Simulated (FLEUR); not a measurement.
# CdTe (P6_3mc) in FLEUR: notebook

The runs below take CdTe through band structure, with PBEsol, r2SCAN.

Everything below comes from runs of FLEUR MaX-R8.1 (later development tree). Logs are shortened: lines on timing, memory, paths and dates and some standing lists are left out, and cuts for length are marked.

## Step 1: Starting point

It takes space group P6_3mc (No. 186, hexagonal). Conventional cell: a = 4.633 Å, b = 4.633 Å, c = 7.602 Å, α = 90.00°, β = 90.00°, γ = 120.00°. Te (site symmetry 3m) has 4 Cd at 2.84 to 2.85 Å as nearest neighbours. Cd (site symmetry 3m) has 4 Te at 2.84 to 2.85 Å as nearest neighbours.

Measurements of this composition are mostly on another form, of space group No. 216.

## Step 2: Band structure, PBEsol

Contents of inp.xml:

```xml
<?xml version="1.0" encoding="UTF-8" standalone="no"?>
<fleurInput fleurInputVersion="0.39">
   <comment>
      CdTe                                                                                                
   </comment>
   <calculationSetup>
      <cutoffs Kmax="4.15" Gmax="12.9" GmaxXC="12.9" numbands="0"/>
      <scfLoop itmax="60" minDistance="0.00001" maxIterBroyd="15" imix="Anderson" alpha="0.05" precondParam="0.0" spinf="2.0" sdNocoIR="T"/>
      <coreElectrons ctail="T" frcor="F" kcrel="0" coretail_lmax="0"/>
      <xcFunctional name="PBEs" relativisticCorrections="F"/>
      <magnetism jspins="1"/>
      <soc l_soc="F" theta="0.0" phi="0.0" spav="F"/>
      <expertModes spex="0" secvar="F"/>
      <geometryOptimization l_f="F" forcealpha="1.0" forcemix="BFGS" epsdisp="0.00001" epsforce="0.00001"/>
      <ldaU l_linMix="F" mixParam="0.05" spinf="1.0"/>
   </calculationSetup>
   <cell>
      <bzIntegration valenceElectrons="84.0" mode="hist" fermiSmearingEnergy="0.00183747">
         <kPointListSelection listName="default-1"/>
         <!-- k-points included here -->
         <xi:include xmlns:xi="http://www.w3.org/2001/XInclude" href="kpts.xml"> </xi:include>
      </bzIntegration>
      <!-- symmetry operations included here -->
      <xi:include xmlns:xi="http://www.w3.org/2001/XInclude" href="sym.xml"> </xi:include>
      <bulkLattice scale="1.0">
         <bravaisMatrix>
[... 33 lines left out ...]
         <lo type="SCLO" l="1" n="4" eDeriv="0"/>
         <lo type="SCLO" l="1" n="4" eDeriv="1"/>
         <lo type="SCLO" l="2" n="4" eDeriv="2"/>
         <lo type="SCLO" l="3" n="4" eDeriv="2"/>
      </species>
   </atomSpecies>
   <atomGroups>
      <atomGroup species="Tellurium (Te)">
         <relPos label="                   1">-1.000/3.000 1.000/3.000 -.1253645600</relPos>
         <relPos label="                   2">1.000/3.000 -1.000/3.000 .3746354400</relPos>
         <force calculate="T" relaxXYZ="TTT"/>
      </atomGroup>
      <atomGroup species="Cadmium (Cd)">
         <relPos label="                   3">-1.000/3.000 1.000/3.000 -.4996354400</relPos>
         <relPos label="                   4">1.000/3.000 -1.000/3.000 .0003645600</relPos>
         <force calculate="T" relaxXYZ="TTT"/>
      </atomGroup>
   </atomGroups>
   <output dos="F" band="F" slice="F">
      <checks vchk="F" cdinf="F"/>
      <bandDOS minEnergy="-.5*Htr" maxEnergy="0.5*Htr" sigma="0.015" storeEVData="T"/>
      <vacuumDOS vacdos="F" integ="F" star="F" nstars="0" locx1="0.0" locy1="0.0" locx2="0.0" locy2="0.0" nstm="0" tworkf="0.0"/>
      <unfoldingBand unfoldBand="F" supercellX="1" supercellY="1" supercellZ="1"/>
      <plotting iplot="0" polar="F">
         <plot TwoD="T" vec1="  1.0  0.0  0.0" vec2="  0.0  1.0  0.0" vec3="  0.0  0.0  1.0" zero="  0.0  0.0  0.0" file="plot"/>
      </plotting>
      <chargeDensitySlicing numkpt="0" minEigenval="0.0" maxEigenval="0.0" nnne="0" pallst="F"/>
      <specialOutput eonly="F"/>
      <moessbauerParams electricFieldGradient="T" isomerShift="T" coreHyperfine="T" valenceHyperfine="T"/>
      <magneticCircularDichroism mcd="F" energyLo="-10.0" energyUp="0.0"/>
   </output>
  <!-- We include the file relax.xml here to enable relaxations (see documentation) -->
  <xi:include xmlns:xi="http://www.w3.org/2001/XInclude" href="relax.xml"> <xi:fallback/> </xi:include>
</fleurInput>
```

Contents of crystal.txt:

```
CdTe
&input cartesian=F /
4.6332671542  0.0000000000  0.0000000000
-2.3166335771  4.0125270580  0.0000000000
0.0000000000  0.0000000000  7.6024321800
1.8897261246
1.0 1.0 1.0

4
52 0.6666666666  0.3333333332  0.8746354400
52 0.3333333332  0.6666666666  0.3746354400
48 0.6666666666  0.3333333332  0.5003645600
48 0.3333333332  0.6666666666  0.0003645600

&kpt div1=7 div2=7 div3=4 gamma=T /
```

Contents of inp.xml (bands):

```
<?xml version="1.0" encoding="UTF-8" standalone="no"?>
<fleurInput fleurInputVersion="0.39">
   <comment>
      CdTe                                                                                                
   </comment>
   <calculationSetup>
      <cutoffs Kmax="4.15" Gmax="12.9" GmaxXC="12.9" numbands="0"/>
      <scfLoop itmax="60" minDistance="0.00001" maxIterBroyd="15" imix="Anderson" alpha="0.05" precondParam="0.0" spinf="2.0" sdNocoIR="T"/>
      <coreElectrons ctail="T" frcor="F" kcrel="0" coretail_lmax="0"/>
      <xcFunctional name="PBEs" relativisticCorrections="F"/>
      <magnetism jspins="1"/>
      <soc l_soc="F" theta="0.0" phi="0.0" spav="F"/>
      <expertModes spex="0" secvar="F"/>
      <geometryOptimization l_f="F" forcealpha="1.0" forcemix="BFGS" epsdisp="0.00001" epsforce="0.00001"/>
      <ldaU l_linMix="F" mixParam="0.05" spinf="1.0"/>
   </calculationSetup>
   <cell>
      <bzIntegration valenceElectrons="84.0" mode="hist" fermiSmearingEnergy="0.00183747">
         <kPointListSelection listName="path-1"/>
         <!-- k-points included here -->
         <xi:include xmlns:xi="http://www.w3.org/2001/XInclude" href="kpts.xml"> </xi:include>
      </bzIntegration>
      <!-- symmetry operations included here -->
      <xi:include xmlns:xi="http://www.w3.org/2001/XInclude" href="sym.xml"> </xi:include>
      <bulkLattice scale="1.0">
[... 34 lines left out ...]
         <lo type="SCLO" l="1" n="4" eDeriv="0"/>
         <lo type="SCLO" l="1" n="4" eDeriv="1"/>
         <lo type="SCLO" l="2" n="4" eDeriv="2"/>
         <lo type="SCLO" l="3" n="4" eDeriv="2"/>
      </species>
   </atomSpecies>
   <atomGroups>
      <atomGroup species="Tellurium (Te)">
         <relPos label="                   1">-1.000/3.000 1.000/3.000 -.1253645600</relPos>
         <relPos label="                   2">1.000/3.000 -1.000/3.000 .3746354400</relPos>
         <force calculate="T" relaxXYZ="TTT"/>
      </atomGroup>
      <atomGroup species="Cadmium (Cd)">
         <relPos label="                   3">-1.000/3.000 1.000/3.000 -.4996354400</relPos>
         <relPos label="                   4">1.000/3.000 -1.000/3.000 .0003645600</relPos>
         <force calculate="T" relaxXYZ="TTT"/>
      </atomGroup>
   </atomGroups>
   <output dos="F" band="T" slice="F">
      <checks vchk="F" cdinf="F"/>
      <bandDOS minEnergy="-.5*Htr" maxEnergy="0.5*Htr" sigma="0.015" storeEVData="T"/>
      <vacuumDOS vacdos="F" integ="F" star="F" nstars="0" locx1="0.0" locy1="0.0" locx2="0.0" locy2="0.0" nstm="0" tworkf="0.0"/>
      <unfoldingBand unfoldBand="F" supercellX="1" supercellY="1" supercellZ="1"/>
      <plotting iplot="0" polar="F">
         <plot TwoD="T" vec1="  1.0  0.0  0.0" vec2="  0.0  1.0  0.0" vec3="  0.0  0.0  1.0" zero="  0.0  0.0  0.0" file="plot"/>
      </plotting>
      <chargeDensitySlicing numkpt="0" minEigenval="0.0" maxEigenval="0.0" nnne="0" pallst="F"/>
      <specialOutput eonly="F"/>
      <moessbauerParams electricFieldGradient="T" isomerShift="T" coreHyperfine="T" valenceHyperfine="T"/>
      <magneticCircularDichroism mcd="F" energyLo="-10.0" energyUp="0.0"/>
   </output>
  <!-- We include the file relax.xml here to enable relaxations (see documentation) -->
  <xi:include xmlns:xi="http://www.w3.org/2001/XInclude" href="relax.xml"> <xi:fallback/> </xi:include>
</fleurInput>
```

Potentials or basis: all-electron, FLAPW.

The run is started by

```
$ inpgen -f crystal.txt -profile fastHighL
$ # inp.xml edited to the form shown
$ mpirun -n 4 fleur_MPI -pe_per_kpt 1
$ mpirun -n 4 fleur_MPI -pe_per_kpt 1   # second run, on inp.xml (bands)
```

The program printed:

```text
Welcome to FLEUR        (www.flapw.de)
      MaX-Release 8.1          (www.max-centre.eu)

 ========== k-point set info ==========
 Selected k-point list: default-1
 k-point list type: mesh
 7 x 7 x 4
 Number of k points: 24

 ------------Calculation Setup---------------------------
 Number of MPI-tasks      :            4
 Number of PE/node        :            4
 Number of OMP-threads    :            1
 Using exactly            1  PE per kpt
 k-points in parallel     :            4
 pe's per k-point         :            1
 No of k-point loops      :            6
 Using exactly            1  PE per kpt
 Using exactly            1  PE per kpt
 Using exactly            1  PE per kpt
 Eigenvalue solver        :       lapack
 Number of basis functions:         1350
 Approximate size of matrices (H+S) per k-point:         0.054 GB
 --------------------------------------------------------
 Iteration:     1   Distance:       5.47025958 me/bohr^3
 Iteration:     2   Distance:       5.04307960 me/bohr^3
 Iteration:     3   Distance:       3.02645885 me/bohr^3
 Iteration:     4   Distance:       0.91815802 me/bohr^3
 Iteration:     5   Distance:       0.66825558 me/bohr^3
 Iteration:     6   Distance:       0.12780450 me/bohr^3
 Iteration:     7   Distance:       0.09441105 me/bohr^3
 Iteration:     8   Distance:       0.03667045 me/bohr^3
 Iteration:     9   Distance:       0.00801226 me/bohr^3
 Iteration:    10   Distance:       0.00387087 me/bohr^3
 Iteration:    11   Distance:       0.00040389 me/bohr^3
 Iteration:    12   Distance:       0.00030723 me/bohr^3
 Iteration:    13   Distance:       0.00008059 me/bohr^3
 Iteration:    14   Distance:       0.00001554 me/bohr^3
 Iteration:    15   Distance:       0.00000543 me/bohr^3

 ********************************************************************
 Run finished successfully
 Stop message:
   all done
 ********************************************************************
```

It took 2.7 min on 4 MPI ranks of Intel Xeon Platinum 8488C (Sapphire Rapids), shared host.

What came out:

```yaml
Free_energy: -674157.6962 eV
Band_gap_on_the_k_mesh: 0.58 eV, direct
Band_gap_along_the_path: 0.58 eV, direct
Valence_electrons_inside_the_program's_atomic_spheres: Te 19.24; Cd 18.67 (radii Te 2.36, Cd 2.62 bohr)
```

Levels at the corners of the path, in eV from the valence-band top:
```csv
point,band 39,band 40,band 41,band 42,band 43,band 44,band 45,band 46
Γ,-0.75,-0.07,0.00,0.00,0.58,1.54,4.52,4.52
M,-2.58,-1.76,-1.35,-0.74,2.40,2.56,4.04,5.15
K,-2.88,-1.86,-1.86,-1.68,3.33,4.00,4.00,6.28
Γ,-0.75,-0.07,0.00,0.00,0.58,1.54,4.52,4.52
A,-0.40,-0.40,-0.40,-0.40,1.90,1.90,4.96,4.96
L,-1.36,-1.36,-1.30,-1.30,2.18,2.18,3.77,3.77
H,-2.36,-2.36,-1.11,-1.11,2.80,2.80,4.96,4.96
A,-0.40,-0.40,-0.40,-0.40,1.90,1.90,4.96,4.96
L,-1.36,-1.36,-1.30,-1.30,2.18,2.18,3.77,3.77
M,-2.58,-1.76,-1.35,-0.74,2.40,2.56,4.04,5.15
K,-2.88,-1.86,-1.86,-1.68,3.33,4.00,4.00,6.28
H,-2.36,-2.36,-1.11,-1.11,2.80,2.80,4.96,4.96
```

Core levels (eV from the Fermi level):
```
atom                                                                                                                                           levels
1 Te  1s1/2 -31586.3, 2s1/2 -4838.2, 2p1/2 -4533.3, 2p3/2 -4259.0, 3s1/2 -958.4, 3p1/2 -833.1, 3p3/2 -781.9, 4s1/2 -158.7, 3d3/2 -560.6, 3d5/2 -549.9
2 Te  1s1/2 -31586.3, 2s1/2 -4838.2, 2p1/2 -4533.3, 2p3/2 -4259.0, 3s1/2 -958.4, 3p1/2 -833.1, 3p3/2 -781.9, 4s1/2 -158.7, 3d3/2 -560.6, 3d5/2 -549.9
3 Cd                1s1/2 -26492.0, 2s1/2 -3929.3, 2p1/2 -3658.3, 2p3/2 -3466.0, 3s1/2 -729.3, 3p1/2 -620.7, 3p3/2 -586.3, 3d3/2 -394.0, 3d5/2 -387.0
4 Cd                1s1/2 -26492.0, 2s1/2 -3929.3, 2p1/2 -3658.3, 2p3/2 -3466.0, 3s1/2 -729.3, 3p1/2 -620.7, 3p3/2 -586.3, 3d3/2 -394.0, 3d5/2 -387.0
```

Caveat: spin-orbit coupling is left out, which moves the levels of the heavy elements.

## Step 3: Band structure, r2SCAN

Changes to inp.xml since step 2:

```diff
@@ -7,5 +7,8 @@
       <cutoffs Kmax="4.15" Gmax="12.9" GmaxXC="12.9" numbands="0"/>
-      <scfLoop itmax="60" minDistance="0.00001" maxIterBroyd="15" imix="Anderson" alpha="0.05" precondParam="0.0" spinf="2.0" sdNocoIR="T"/>
-      <coreElectrons ctail="T" frcor="F" kcrel="0" coretail_lmax="0"/>
-      <xcFunctional name="PBEs" relativisticCorrections="F"/>
+      <scfLoop itmax="80" minDistance="0.0001" maxIterBroyd="30" imix="Anderson" alpha="0.05" precondParam="0.0" spinf="2.0" sdNocoIR="T"/>
+      <coreElectrons ctail="F" frcor="F" kcrel="0" coretail_lmax="0"/>
+      <xcFunctional name="LibXC" relativisticCorrections="F">
+         <LibXCName exchange="mgga_x_r2scan" correlation="mgga_c_r2scan"/>
+         <AuxGGA exchange="117" correlation="130"/>
+      </xcFunctional>
       <magnetism jspins="1"/>
```

crystal.txt is that of step 2.

Changes to inp.xml (bands) since step 2:

```diff
@@ -7,5 +7,8 @@
       <cutoffs Kmax="4.15" Gmax="12.9" GmaxXC="12.9" numbands="0"/>
-      <scfLoop itmax="60" minDistance="0.00001" maxIterBroyd="15" imix="Anderson" alpha="0.05" precondParam="0.0" spinf="2.0" sdNocoIR="T"/>
-      <coreElectrons ctail="T" frcor="F" kcrel="0" coretail_lmax="0"/>
-      <xcFunctional name="PBEs" relativisticCorrections="F"/>
+      <scfLoop itmax="80" minDistance="0.0001" maxIterBroyd="30" imix="Anderson" alpha="0.05" precondParam="0.0" spinf="2.0" sdNocoIR="T"/>
+      <coreElectrons ctail="F" frcor="F" kcrel="0" coretail_lmax="0"/>
+      <xcFunctional name="LibXC" relativisticCorrections="F">
+         <LibXCName exchange="mgga_x_r2scan" correlation="mgga_c_r2scan"/>
+         <AuxGGA exchange="117" correlation="130"/>
+      </xcFunctional>
       <magnetism jspins="1"/>
```

Potentials or basis: all-electron, FLAPW.

The run is started by

```
$ inpgen -f crystal.txt -profile fastHighL
$ # inp.xml edited to the form shown
$ mpirun -n 4 fleur_MPI -pe_per_kpt 1
$ mpirun -n 4 fleur_MPI -pe_per_kpt 1   # second run, on inp.xml (bands)
```

It took 12 min on 4 MPI ranks of Intel Xeon at 2.50GHz (Skylake/Cascade Lake), shared host.

Results (log left out):

```yaml
Free_energy: -674464.1900 eV
Band_gap_on_the_k_mesh: 1.23 eV, direct
Band_gap_along_the_path: 1.23 eV, direct
Valence_electrons_inside_the_program's_atomic_spheres: Te 19.26; Cd 18.64 (radii Te 2.36, Cd 2.62 bohr)
```

Levels at the corners of the path, in eV from the valence-band top:
| point | band 39 | band 40 | band 41 | band 42 | band 43 | band 44 | band 45 | band 46 |
| --- | --- | --- | --- | --- | --- | --- | --- | --- |
| Γ | -0.75 | -0.07 | 0.00 | 0.00 | 1.23 | 2.07 | 5.06 | 5.06 |
| M | -2.58 | -1.76 | -1.34 | -0.74 | 2.80 | 3.07 | 4.39 | 5.67 |
| K | -2.89 | -1.85 | -1.85 | -1.67 | 3.65 | 4.47 | 4.47 | 6.68 |
| Γ | -0.75 | -0.07 | 0.00 | 0.00 | 1.23 | 2.07 | 5.06 | 5.06 |
| A | -0.40 | -0.40 | -0.40 | -0.40 | 2.45 | 2.45 | 5.50 | 5.50 |
| L | -1.35 | -1.35 | -1.30 | -1.30 | 2.62 | 2.62 | 4.24 | 4.24 |
| H | -2.36 | -2.36 | -1.11 | -1.11 | 3.31 | 3.31 | 5.30 | 5.30 |
| A | -0.40 | -0.40 | -0.40 | -0.40 | 2.45 | 2.45 | 5.50 | 5.50 |
| L | -1.35 | -1.35 | -1.30 | -1.30 | 2.62 | 2.62 | 4.24 | 4.24 |
| M | -2.58 | -1.76 | -1.34 | -0.74 | 2.80 | 3.07 | 4.39 | 5.67 |
| K | -2.89 | -1.85 | -1.85 | -1.67 | 3.65 | 4.47 | 4.47 | 6.68 |
| H | -2.36 | -2.36 | -1.11 | -1.11 | 3.31 | 3.31 | 5.30 | 5.30 |

Core levels (eV from the Fermi level):
| atom | levels |
| --- | --- |
| 1 Te | 1s1/2 -31603.3, 2s1/2 -4840.0, 2p1/2 -4533.7, 2p3/2 -4259.2, 3s1/2 -958.6, 3p1/2 -832.7, 3p3/2 -781.6, 4s1/2 -158.3, 3d3/2 -560.0, 3d5/2 -549.3 |
| 2 Te | 1s1/2 -31603.3, 2s1/2 -4840.0, 2p1/2 -4533.7, 2p3/2 -4259.2, 3s1/2 -958.6, 3p1/2 -832.7, 3p3/2 -781.6, 4s1/2 -158.3, 3d3/2 -560.0, 3d5/2 -549.3 |
| 3 Cd | 1s1/2 -26507.3, 2s1/2 -3930.8, 2p1/2 -3658.5, 2p3/2 -3466.0, 3s1/2 -729.3, 3p1/2 -620.3, 3p3/2 -585.9, 3d3/2 -393.2, 3d5/2 -386.2 |
| 4 Cd | 1s1/2 -26507.3, 2s1/2 -3930.8, 2p1/2 -3658.5, 2p3/2 -3466.0, 3s1/2 -729.3, 3p1/2 -620.3, 3p3/2 -585.9, 3d3/2 -393.2, 3d5/2 -386.2 |

Caveat: the meta-GGA is that of a development version, with a GGA for the radial functions and cores and without core tails; spin-orbit coupling is left out, which moves the levels of the heavy elements. r2SCAN opens gaps a little over a GGA but as a rule still falls short of measured ones.
